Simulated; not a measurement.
**Infrared modes and screening in Y2Hf2O7 (C2/m)**

Perturbation theory with PBEsol on the PBEsol cell, ground state and force constants on a 4×4×4 mesh. Spin-unpolarised throughout; all numbers are computed.

It is monoclinic, C2/m (No. 12); a = 6.857 Å, b = 9.423 Å, c = 5.517 Å, β = 99.9° in the conventional setting, 15.96 Å³ an atom. Y is surrounded by 6 O at 2.19–2.33 Å; Hf is surrounded by 5 O at 1.94–2.29 Å; O is surrounded by 1 Hf at 1.96 Å and 2 Y at 2.19–2.31 Å; O is surrounded by 2 Hf at 2.03–2.29 Å and 2 Y at 2.33 Å; O is surrounded by 2 Hf at 1.94 Å.

```
CELL_PARAMETERS angstrom
3.42836 -4.71168 0.00898
3.42836 4.71168 0.00898
-0.95989 0.00000 5.43243
ATOMIC_POSITIONS crystal
Y 0.30882 0.69118 0.00000
Y 0.69118 0.30882 0.00000
Hf 0.74247 0.74247 0.60073
Hf 0.25753 0.25753 0.39927
O 0.59471 0.94129 0.80010
O 0.94129 0.59471 0.80010
O 0.55824 0.55824 0.26991
O 0.00000 0.00000 0.50000
O 0.44176 0.44176 0.73009
O 0.05871 0.40529 0.19990
O 0.40529 0.05871 0.19990
```

Optical modes without the longitudinal term:
```
ω (cm⁻¹)  degeneracy  IR intensity, summed over the level ((D/Å)²/amu)
      62           1                                              0.00
     119           1                                              1.48
     138           1                                              2.05
     141           1                                              0.00
     147           1                                              1.09
     147           1                                              0.00
     185           1                                              0.00
     188           1                                              0.71
     195           1                                              0.00
     205           1                                              0.94
     224           1                                              0.75
     253           1                                              0.00
     264           1                                             13.96
     267           1                                              0.00
     279           1                                              0.00
     322           1                                             12.77
     324           1                                             32.39
     327           1                                              0.00
     346           1                                              0.00
     376           1                                             24.60
     395           1                                              0.00
     440           1                                              0.00
     484           1                                             17.43
     506           1                                             51.10
     588           1                                              0.00
     622           1                                             38.98
     638           1                                             20.63
     653           1                                              0.00
     756           1                                              0.00
     848           1                                             23.76
```

All optical modes at Γ are real, from 62 to 848 cm⁻¹ without the longitudinal term; this says nothing of other wave vectors. With the long-range field the highest mode reaches 911 cm⁻¹. Of the real levels 15 are infrared active, the strongest at 506 cm⁻¹.

The clamped-ion dielectric constant comes out as a tensor with principal values 3.59, 3.63, 3.86. With the ions relaxed, ε⁰ is a tensor with principal values 9.0, 9.2, 12.1. Born charges, averaged over directions: Y +3.78, Hf +4.33, O -2.45 to -2.26 e. The program notes that the ground state's band table doesn't vouch for all the bands that the response reads.

For comparison, on the r2SCAN cell the mean ε∞ is 3.43 with r2SCAN (ground state on 4×4×4; least gap 4.90 eV in its run on 6×6×6 and the special points).

Spin-orbit coupling is left out.

Run times: 7 timed runs behind this took 12 to 71 s of wall time each (median 21 s), on one NVIDIA H100 GPU, with 2 threads of AMD EPYC 7R13 (Zen 3). For example: r2SCAN single point (11 atoms), 12 s; PBEsol relaxation (11 atoms), 14 s; PBE band structure (11 atoms), 17 s; PBE relaxation (11 atoms), 21 s; r2SCAN relaxation (11 atoms), 29 s; PBEsol phonon run, 71 s. This isn't a like-for-like benchmark. The hosts were shared, so the times are rough. The program was a development build.
